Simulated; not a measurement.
**What moves the field gradients of Sn₇Os₃?**

Cell of run 1: an entry of the Crystallography Open Database (COD).

Space group Im-3m (No. 229); a = 9.3850 Å.

| site | Wyckoff | site symmetry | x | y | z |
| --- | --- | --- | --- | --- | --- |
| Sn1 | 16f | .3m | 0.1600 | 0.1600 | 0.1600 |
| Sn9 | 12d | -4m.2 | 0.2500 | 0.0000 | 0.5000 |
| Os | 12e | 4m.m | 0.3400 | 0.0000 | 0.0000 |

One atom of each set is listed; the run and its k-mesh use a cell of 20 atoms with edges of 8.13, 8.13, 8.13 Å.

Relaxed positions (PBE, cell held):

Sn1 (0.1613, 0.1613, 0.1613)
Sn9 (0.2500, 0.0000, 0.5000)
Os (0.3441, 0.0000, 0.0000)

All runs are DFT with the program (plane waves and PAW, scalar-relativistic unless spin–orbit coupling is named, Γ-centred meshes, Fermi–Dirac smearing where given) in this cell.

Run 1: PBE, atoms as given; 420 eV, 5×5×5 k-points, smearing 0.05 eV.
Run 2: PBE, atoms relaxed; 420 eV, 5×5×5 k-points, smearing 0.05 eV.
Run 3: r2SCAN, at the relaxed atoms; 500 eV, 5×5×5 k-points, smearing 0.05 eV.

Task: What does each run give, and what moves the gradients most?

Result: 

```json
{"run": "1", "Sn1 V_zz (η)": "14.11 (0.00)", "Sn9 V_zz (η)": "-20.8 (0.00)", "Os V_zz (η)": "-13.81 (0.00)"}
{"run": "2", "Sn1 V_zz (η)": "12.10 (0.00)", "Sn9 V_zz (η)": "-21.9 (0.00)", "Os V_zz (η)": "-16.17 (0.00)"}
{"run": "3", "Sn1 V_zz (η)": "11.39 (0.00)", "Sn9 V_zz (η)": "-22.0 (0.00)", "Os V_zz (η)": "-16.57 (0.00)"}
```

V_zz in 10²¹ V/m². Against run 1, the gradient tensors on these sites move by at most 2.36 in run 2 (Os), 2.76 in run 3 (Os). Taken one at a time, the positions of the atoms (as given or relaxed) move the tensors on these sites by up to 2.36 (largest principal value of the change, on Os), the functional (r2SCAN with its higher cutoff) by 0.71 (Sn1).

Leaving out spin–orbit coupling shifts gradients on Os by a few per cent in wide-gap crystals, and can shift them far more where the calculated gap is small or absent, as here. With these PAW files V_zz is typically within 2 to 3 % of all-electron values, but misses above 10 % occur on Sn. In runs 1, 2, 3 there is no gap above 0.1 eV, so the gradients can move by 10 % or more with the k-mesh. In run 1 the atoms aren't at the calculated equilibrium (largest force 0.80 eV/Å). The cell isn't the equilibrium one in run 1 (calculated pressure 5 GPa), and the entry's cell may itself be off.

Timing: 3 timed runs behind this (inputs of 20 atoms) needed 45 s to 1.8 min of wall time each, on one thread of Intel Xeon Platinum 8488C (Sapphire Rapids). Launch command: `dft run input.yaml --threads 1 --pin off --max-ram 3072MiB --backend cpu --events-out ev --progress --plain --runs-dir out`. The hosts were shared, and the program was a development build.
